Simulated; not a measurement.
## MgSe: the change of pressure with volume scale

All results are calculated. Periodic Kohn-Sham DFT of a crystal at fixed atoms, scaled to volume_scale times the given cell; pressure positive in compression, energy less spherical unpolarised free atoms, largest_vzz the field gradient of largest size among the nuclei.

The cell before it is scaled or strained (space group P6_3mc, No. 186):
```
MgSe
1.0
      4.2215     0.0000     0.0000
     -2.1107     3.6559     0.0000
      0.0000     0.0000     6.8167
Mg Se
2 2
Direct
  0.66667 0.33333 0.49831
  0.33333 0.66667 0.99831
  0.66667 0.33333 0.87669
  0.33333 0.66667 0.37669
```

Settings of every row: method all-electron PAW; functional PBE; relativity scalar; k mesh 7x7x4; filling fermi-dirac; smearing width 0.01 eV; nucleus gaussian.

Atom start moment: 0 on all atoms.

Limits: the cell comes from a prototype or a list of computed structures and needn't be the stable phase.

| row | volume scale | V (Å³/atom) | pressure (GPa) | largest V_zz (1e21 V/m^2) |
| --- | --- | --- | --- | --- |
| 1 | 0.94 | 24.723 | 4.588 | 0.092 |
| 2 | 0.96 | 25.249 | 3.316 | 0.09 |
| 3 | 0.98 | 25.775 | 2.166 | 0.088 |
| 4 | 0.99 | 26.038 | 1.633 | -0.092 |
| 5 | 1 | 26.301 | 1.126 | -0.1 |
| 6 | 1.01 | 26.564 | 0.644 | -0.107 |
| 7 | 1.02 | 26.827 | 0.185 | -0.114 |
| 8 | 1.04 | 27.353 | -0.668 | -0.129 |
| 9 | 1.06 | 27.879 | ? | ? |

Question: what pressure should row 9 give?

Worked fit of pressure. Take u = (V_r/V)^(2/3) − 1 with V_r = 26.169 Å³ an atom, which is twice the finite (Eulerian) strain; such expansions in the strain, on which the Birch-Murnaghan equation of state is built, carry the rest volume and the bulk modulus. The shown rows have u = 0.03862, 0.02415, 0.01016, 0.00335, -0.00335, -0.00994, -0.01642, -0.02907. Least squares give pressure = 1.3776 + 75.656 × u + 186.9 × u² + 170 × u³ GPa; a parabola predicts inner rows, each left out in turn, worse (root mean square 0.0017 against 0.00026 GPa). All shown rows lie on it to the printed digit. The pressure vanishes at u = -0.0191, or V = 26.94 Å³ an atom, and there the bulk modulus at fixed shape and fractions is B = −V dP/dV = (2/3)(1 + u) dP/du = 44.9 GPa. Letting shape and atoms relax would as a rule lower it, by much in layered, chain or molecular crystals. The withheld row has u = -0.04132, so the fit gives 1.3776 + 75.656 × (-0.04132) + 186.9 × (-0.04132)² + 170 × (-0.04132)³ = -1.441 GPa.

The calculation gave -1.439 GPa. The fit lies 0.002 GPa (0.033 % of the column's range) below it; its largest miss of a shown row is 0.000 GPa. This row lies beyond the range of the fit.

The other values of row 9: largest V_zz -0.142 1e21 V/m^2.

Run times: 9 timed runs behind this (inputs of 4 atoms) needed 7.7 to 24 s of wall time each (median 8.8 s), on one thread of various Arm Neoverse and Intel Xeon processors. Launch command of the longest: `dft run input.yaml --threads 1 --pin off --max-ram 4096MiB --backend cpu --events-out ev --progress --plain --runs-dir out`. The hosts were shared, so the times are rough. The program was a development build.
